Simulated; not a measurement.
The system is WN2.

```xyz
3
Lattice="2.9164 0.0000 0.0000 -1.4582 2.5257 0.0000 0.0000 0.0000 3.9011" Properties=species:S:1:pos:R:3 pbc="T T T"
W     1.4582    0.8419    1.9506
N     0.0000    0.0000    0.7090
N     0.0000    0.0000    3.1921
```

The cell comes from a database or a generator and needn't be the stable form of this composition.

Base run:

| Quantity | Value |
| --- | --- |
| Program | unnamed code |
| Functional | RPBE |
| Potentials or basis | built-in PAW |
| Cutoff | 420 eV (not typed: the program's choice for these potentials) |
| k mesh | 10 × 10 × 7 |
| Occupations | fermi-dirac, width 0.05 eV |
| Spin | no spin polarisation |

Its results: pressure 8.3 GPa; largest force 0.009 eV/Å.

Q: The run is repeated on the same cell with these changes: functional from RPBE to r2SCAN; cutoff from 420 eV (not typed: the program's choice for these potentials) to 500 eV (not typed: the program's choice for these potentials). What comes out?

A: Pressure -2.5 GPa; largest force 0.074 eV/Å.

Caveats: the PAW data sets come from PBE, with cores solved anew for the run's functional, which leaves a small shift of forces and pressure.

Wall time of the runs with 3 atoms in the input: RPBE band structure, 5.1 s; r2SCAN band structure, 6.6 s. They ran on 2 threads of Intel Xeon at 2.7 GHz. This isn't a like-for-like benchmark. The hosts were shared with other jobs. The program was a development build.
